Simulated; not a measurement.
AlAs under changes of volume

One of the cells (22.675 Å³/atom); the others are scaled copies at fixed shape and fractional positions:

```
As Al
1.0
     0.00000    2.83040    2.83040
     2.83040    0.00000    2.83040
     2.83040    2.83040    0.00000
As Al
1 1
Cartesian
  4.2456 4.2456 4.2456
  0.0000 0.0000 0.0000
```

| Item | Value |
| --- | --- |
| Program | unnamed code |
| Functional | PBE |
| Potentials or basis | all-electron LAPW, scalar-relativistic |
| Cutoff | 281 eV (chosen from the basis error) |
| Basis error allowed | 0.0005 eV/atom |
| k mesh | 8 × 8 × 8 |
| Occupations | fermi-dirac, width 0.05 eV |
| Spin | no spin polarisation |

| volume (Å³/atom) | energy over the lowest point (meV/atom) | pressure (GPa) | gap on the mesh (eV) |
| --- | --- | --- | --- |
| 21.314 | 50.08 | 8.0 | 1.33 |
| 21.768 | 30.23 | 6.0 | 1.37 |
| 22.221 | 15.81 | 4.2 | 1.41 |
| 22.675 | ? | ? | ? |
| 23.128 | 1.14 | 1.1 | 1.48 |
| 23.582 | 0.00 | -0.3 | 1.51 |
| 24.035 | 2.45 | -1.5 | 1.54 |

**Question.** What does the run at 22.675 Å³/atom give?

**Answer.** Energy over the lowest point 6.27 meV/atom; pressure 2.6 GPa; gap on the mesh 1.44 eV.

Worked out: A Birch-Murnaghan fit of order 3 (a polynomial in V^(-2/3)) to the other rows has its minimum at 23.49 Å³/atom with B0 = V·E''(V) = 67 GPa and B' = 4.2. It gives 6.26 meV/atom at 22.675 Å³/atom, against the run's 6.27, and -dE/dV = 2.6 GPa, against 2.6. A straight line through the other rows of the gap, of slope 1.75 eV per unit of ln V, gives 1.44 eV, against the run's 1.44.

Energies are extrapolated to zero smearing.

A mesh can miss the band edges. Spin-orbit coupling on As is left out.

Run times: 7 timed runs behind this (PBE single point; inputs of 2 atoms) took 9.3 to 10 s of wall time each (median 9.7 s), on one thread of Arm Neoverse V2. Launch command: `dft run input.yaml --threads 1 --pin off --max-ram 3072MiB --backend cpu --events-out ev --progress --plain --runs-dir out`. The hosts were shared, and the program was a development build.
